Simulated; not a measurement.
Crystal: SiC (Moissanite 3C).

```
CELL_PARAMETERS angstrom
0.00000 2.17900 2.17900
2.17900 0.00000 2.17900
2.17900 2.17900 0.00000
ATOMIC_POSITIONS crystal
Si 0.00000 0.00000 0.00000
C 0.75000 0.75000 0.75000
```

```yaml
Program: an electronic-structure code
Task: relaxation of cell and atoms
Functional: revPBE
Potentials_or_basis: built-in PAW
Cutoff: "420 eV (not typed: the program's choice for these potentials)"
k_mesh: 10 × 10 × 10
Occupations: fermi-dirac, width 0.05 eV
Spin: no spin polarisation
```

At the start: volume 10.35 Å³/atom.

Where does the relaxation end?

It ends after 7 steps and the volume is 10.62 Å³/atom (+2.7 %); space group F-43m (No. 216, to 0.05 Å).

Step by step:
| step | energy change (eV) | largest force (eV/Å) | volume (Å³) |
| --- | --- | --- | --- |
| 1 | 0.0000 | 0.0000 | 20.69 |
| 2 | -0.0070 | 0.0000 | 20.98 |
| 3 | -0.0087 | 0.0000 | 21.23 |
| 4 | -0.0087 | 0.0000 | 21.23 |
| 5 | -0.0096 | 0.0000 | 21.23 |
| 6 | -0.0096 | 0.0000 | 21.24 |
| 7 | -0.0096 | 0.0000 | 21.24 |

Final structure:
```
Si C
1.0
     0.00000    2.19814    2.19814
     2.19814    0.00000    2.19814
     2.19814    2.19814    0.00000
Si C
1 1
Cartesian
  0.0000 0.0000 0.0000
  3.2972 3.2972 3.2972
```

Caveat: the plane-wave basis is chosen anew once the cell has moved, so the energies of steps on either side of that aren't comparable; the PAW data sets come from PBE, with cores solved anew for the run's functional, which leaves a small shift of forces and pressure.

Timing: the revPBE cell relaxation behind this (2 atoms in its input) took 7.3 s on 2 threads of Intel Xeon at 2.7 GHz, with a peak memory of 0.32 GiB. Command: `dft run input.yaml --threads 2 --pin off --max-ram 5632MiB --backend cpu --events-out ev --progress --plain --runs-dir out`. The host was shared with other jobs. The program was a development build.
